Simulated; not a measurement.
**Epitaxial strain in Hf2Si: moduli and critical thickness**

These are results of DFT PBEsol, scalar-relativistic, plane waves, PAW, not measurements. Settings: 420 eV cutoff, 6×6×8 k-mesh, Gaussian smearing of 0.10 eV, no spin polarisation.

Reference structure (relaxed):

```
CELL_PARAMETERS angstrom
6.51065 0.00000 0.00000
0.00000 6.51065 0.00000
0.00000 0.00000 5.14322
ATOMIC_POSITIONS crystal
Hf 0.15675 0.34325 0.00000
Hf 0.84325 0.34325 0.50000
Hf 0.84325 0.65675 0.00000
Hf 0.15675 0.65675 0.50000
Hf 0.65675 0.84325 0.50000
Hf 0.34325 0.84325 0.00000
Hf 0.34325 0.15675 0.50000
Hf 0.65675 0.15675 0.00000
Si 0.00000 0.00000 0.25000
Si 0.00000 0.00000 0.75000
Si 0.50000 0.50000 0.75000
Si 0.50000 0.50000 0.25000
```

The a-b plane is strained alike in both directions, as on a substrate, while c and the atoms relax within the symmetry that the strain leaves. Stress is positive in compression; energies are free energies at the smearing used, per atom. In a metal the modulus and the response of c depend on the k mesh and the smearing, and in simple metals such as Al they can be off by tens of per cent.

Spin–orbit coupling is left out, which can shift energies with elements as heavy as these.

```
strain (%) c (Å)  σ in plane (GPa)  ΔE (meV/atom)
      -3.0  5.2433              9.87          32.95
      -2.0  5.2068              6.51          14.52
      -1.0  5.1741              3.19           3.62
      +0.0  5.1432              0.02           0.00
      +1.0  5.1133             -2.97           3.37
      +2.0  5.0863             -5.82          13.44
      +3.0  5.0609             -8.47          29.87
```

**Question.** Get the biaxial modulus twice, from the stresses and from the energies of the innermost pair.

**Answer.** From stress: M = −Δσ/Δε = (3.19 − (-2.97)) / 0.020 = 308 GPa. Two in-plane directions each store σε/2, so the energy density is Mε²: M = (mean ΔE)/(V ε²) = 3.49 meV / (18.168 Å³ × 0.010²) × 0.16022 GPa Å³/meV = 308 GPa. The two agree.

**Question.** How well does Mε², with M from the stresses, predict the outermost points?

**Answer.** 31.4 meV predicted against 32.9 computed at -3.0 %; 31.4 meV predicted against 29.9 computed at +3.0 %. The departures hold terms beyond second order and the noise of the energies.

**Question.** How does c respond, and up to what thickness can a film with 1 % or 2 % misfit stay coherent on a thick substrate?

**Answer.** c answers with ε_c = −0.59 ε. In an isotropic solid that ratio is 2ν/(1 − ν), so ν = r/(2 + r) = 0.23. A film of thickness h stores Mε²h per area, 30.8 mJ/m² per nm at 1 %. The Matthews–Blakeslee balance for pure edge misfit dislocations, h = b/(8πf(1 + ν)) × (ln(h/b) + 1), with b taken as the in-plane vector a = 6.51 Å, solved by iteration, gives 7.2 nm at f = 1 % and 2.5 nm at 2 %. This is an isotropic estimate in which the moduli cancel; the real Burgers vector, glide system, anisotropy and slow kinetics can shift it by a factor of a few, mostly upward.

Hf2Si stiffens under in-plane compression and softens under tension. The stress increments shrink steadily from the compressed to the stretched end, and the harmonic energy is too low at -3.0 % but too high at +3.0 %. This is the signature of a cubic anharmonic term: short-range repulsion steepens as atoms are pushed together, while bonds weaken as they are stretched. The agreement between the two moduli shows that stresses and energies are consistent, not that the modulus is accurate.

The c axis offsets only part of the in-plane area change, so the volume still follows the strain. Since symmetry fixes the Si heights, the spacing along the Si rows must scale with c, while the Hf positions can adjust within the plane. The limited response probably reflects resistance from mixed Hf d–Si p and Hf–Hf d bonding, though no electronic analysis here separates these contributions. In a tetragonal crystal the c response measures the ratio of two elastic constants, so the derived Poisson ratio is an effective value for this loading, not a general property of the compound.

Wall-clock times with 12 atoms in the input, where recorded: PBEsol single point, 72 s on one thread of Arm Neoverse V2; PBEsol cell relaxation (6 runs), 97 s to 4.3 min each on one thread of Intel Xeon 6975P-C (Granite Rapids). Launch command: `dft run input.yaml --threads 1 --pin off --max-ram 2560MiB --backend cpu --events-out ev --progress --plain --runs-dir out`. The times give a sense of scale, and aren't a controlled comparison. The hosts were shared, and the program was a development build.
